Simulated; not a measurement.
# Ti3AlC: a bulk modulus from differences

It was relaxed at this level from a Materials Project cell.

Level of theory: DFT PBE, scalar-relativistic, plane waves, PAW. The final run on the 5-atom cell used 420 eV, a Γ-centred 10×10×10 mesh, 0.10 eV smearing and no spin polarisation.

Space group Pm-3m (No. 221). a = 4.179 Å, b = 4.179 Å, c = 4.179 Å, α = 90.00°, β = 90.00°, γ = 90.00°
| atom | site | symmetry | x | y | z |
| --- | --- | --- | --- | --- | --- |
| Ti | 3c | 4/mm.m | 0.5000 | 0.5000 | 0.0000 |
| Al | 1a | m-3m | 0.0000 | 0.0000 | 0.0000 |
| C | 1b | m-3m | 0.5000 | 0.5000 | 0.5000 |

The cell was set to several volumes, with shape and atoms relaxed at each where symmetry leaves them free. Pressure is positive in compression, and energies count from the lowest row. No row has a gap on its mesh.

```
row  V (Å³/atom)  P (GPa)  ΔE (meV/atom)
  1       12.843    25.24          123.8
  2       13.281    17.43           65.8
  3       13.719        ?              ?
  4       14.157     4.96            6.5
  5       14.595     0.00            0.0
  6       15.032    -4.26            6.0
  7       15.470    -7.92           22.9
  8       16.054   -12.01           59.5
```

Task: Find B = −V·ΔP/ΔV from rows 4 and 6 and from rows 1 and 2, and from the two its slope B′ and its value B0 at zero pressure.

Result: Rows 4 and 6 give −(14.157 + 15.032)/2 × (-4.26 − (4.96))/(15.032 − 14.157) = 153.8 GPa at a mean pressure of 0.35 GPa. Rows 1 and 2 give −(12.843 + 13.281)/2 × (17.43 − (25.24))/(13.281 − 12.843) = 232.9 GPa at a mean pressure of 21.34 GPa. So B′ = (232.9 − 153.8)/(21.34 − (0.35)) = 3.77 and B0 = 153.8 − 3.77 × (0.35) = 152.5 GPa. A third-order Birch–Murnaghan fit to all the energies gives B0 = 152.9 GPa and B′ = 4.0.

Task: Estimate the pressure and energy of row 3.

Result: From row 5, V0 = 14.595 × (1 + (0.00)/152.5) = 14.595 Å³/atom. Murnaghan's form P = (B0/B′)·[(V0/V)^B′ − 1] gives (152.5/3.77) × [(14.595/13.719)^3.77 − 1] = 10.63 GPa; the computed pressure is 10.72 GPa, so the estimate is off by -0.09 GPa. The work of compression from row 4, with the mean of the two pressures, gives ΔE = 6.5 + (10.63 + 4.96)/2 × (14.157 − 13.719)/160.2 × 1000 = 27.8 meV/atom (1 eV/Å³ = 160.2 GPa); the computed value is 27.7 meV/atom.

All volumes keep the k mesh of the relaxed cell. A later test with randomly moved atoms came back to the same energy, though modes that don't fit the test's cell weren't probed.

Wall times with 5 atoms in the input, where recorded: PBE single point (7 runs), 5.3 to 8.6 s each; PBE cell relaxation, 27 s. They ran on one thread of Arm Neoverse V2. Launch command: `dft run input.yaml --threads 1 --pin off --max-ram 2560MiB --backend cpu --events-out ev --progress --plain --runs-dir out`. Each time covers all that its run computed. The hosts were shared, and the program was a development build.
